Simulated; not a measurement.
Ir₂Pb₂O₇ — quadrupolar parameters

The cell is a Materials Project structure (computed, not necessarily an observed phase).

```cif
data_Ir2Pb2O7
_symmetry_space_group_name_H-M 'Fd-3m:1'
_symmetry_Int_Tables_number 227
_cell_length_a 10.2971
_cell_length_b 10.2971
_cell_length_c 10.2971
_cell_angle_alpha 90.000
_cell_angle_beta 90.000
_cell_angle_gamma 90.000
loop_
_atom_site_label
_atom_site_type_symbol
_atom_site_symmetry_multiplicity
_atom_site_Wyckoff_symbol
_atom_site_fract_x
_atom_site_fract_y
_atom_site_fract_z
Ir Ir 16 c 0.6250 0.3750 0.8750
Pb Pb 16 d 0.1250 0.3750 0.8750
O9 O 48 f 0.5000 0.5000 0.2054
O21 O 8 b 0.2500 0.2500 0.7500
```

One atom of each set is listed; the run and its k-mesh use a cell of 22 atoms with edges of 7.28, 7.28, 7.28 Å.

All values are calculated (DFT, r2SCAN, plane waves and PAW, scalar-relativistic, 500 eV cutoff, Γ-centred 4×4×4 k-points, Fermi–Dirac smearing 0.01 eV), not measured.

Conventions: |V_zz| ≥ |V_yy| ≥ |V_xx|, η = (V_xx − V_yy)/V_zz, C_Q = eQV_zz/h.

Ir-191: I = 3/2, Q = 816.0 mb; O-17: I = 5/2, Q = -25.58 mb. Quadrupole moments are those of Pyykkö's year-2017 table.

```csv
site,atoms,first shell,"V_xx, V_yy, V_zz (10²¹ V/m²)",η,C_Q (MHz)
Ir,4,6 O at 2.00 Å,"1.28, 1.28, -2.56",0.00,-50.6
Pb,4,8 O at 2.23–2.52 Å,"12.21, 12.21, -24.4",0.00,–
O9,12,"2 Ir at 2.00 Å, angle 131°; also 2 Pb at 2.52 Å","-0.58, -5.29, 5.87",0.80,-3.63
O21,2,4 Pb at 2.23 Å,"0.00, 0.00, 0.00",–,0
```

An axis of threefold or higher order runs through Ir and Pb, so V_zz lies along it and η is zero. O21 sits on a cubic site, where every gradient vanishes.

Pb has no stable isotope with a ground-state quadrupole moment in the table, so no C_Q is given.

Spin–orbit coupling is left out, which by the program's warning shifts gradients at and beside heavy atoms such as Ir and Pb by some per cent, and by up to a factor of two. With a gap of 0.2 eV on this mesh, the gradients can still move by some per cent as the k-mesh gets denser.

The run behind this (22 atoms in its input) took 42 s (wall time) on 4 threads of Arm Neoverse N1, with a peak memory of 1.9 GiB. The command was `dft run input.yaml --threads 4 --pin off --max-ram 8192MiB --backend cpu --events-out ev --progress --plain --runs-dir out`. The host was shared, so the time is rough. The program was a development build.
